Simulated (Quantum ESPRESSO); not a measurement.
HgS:

```
CELL_PARAMETERS angstrom
0.00000 2.79076 2.79076
2.79076 0.00000 2.79076
2.79076 2.79076 0.00000
ATOMIC_POSITIONS crystal
Hg 0.00000 0.00000 0.00000
S 0.50000 0.50000 0.50000
```

Measurements of this composition are mostly on another form, of space group No. 152.

Base run:

- Program: Quantum ESPRESSO 7.5
- Functional: BP86
- Potentials or basis: PseudoDojo 0.4.1 SR PBE standard
- Cutoff: 898 eV
- Density cutoff: 3592 eV
- k mesh: 8 × 8 × 8
- Occupations: fermi-dirac, width 0.05 eV
- Spin: no spin polarisation

Its results: band gap on the k mesh none (metal or under the smearing width); pressure -0.1 GPa.

Task: The run is repeated on the same cell with these changes: functional from BP86 to AM05. What comes out?

Result: Band gap on the k mesh none (metal or under the smearing width); pressure -4.4 GPa.

Caveats: the potentials were made for another functional, which shifts forces and pressure; spin-orbit coupling is left out, which moves the levels of the heavy elements.

Wall times with 2 atoms in the input: BP86 band structure, 48 s; AM05 band structure, 49 s. They ran on one thread of Arm Neoverse V2. This isn't a like-for-like benchmark. The hosts were shared with other jobs.
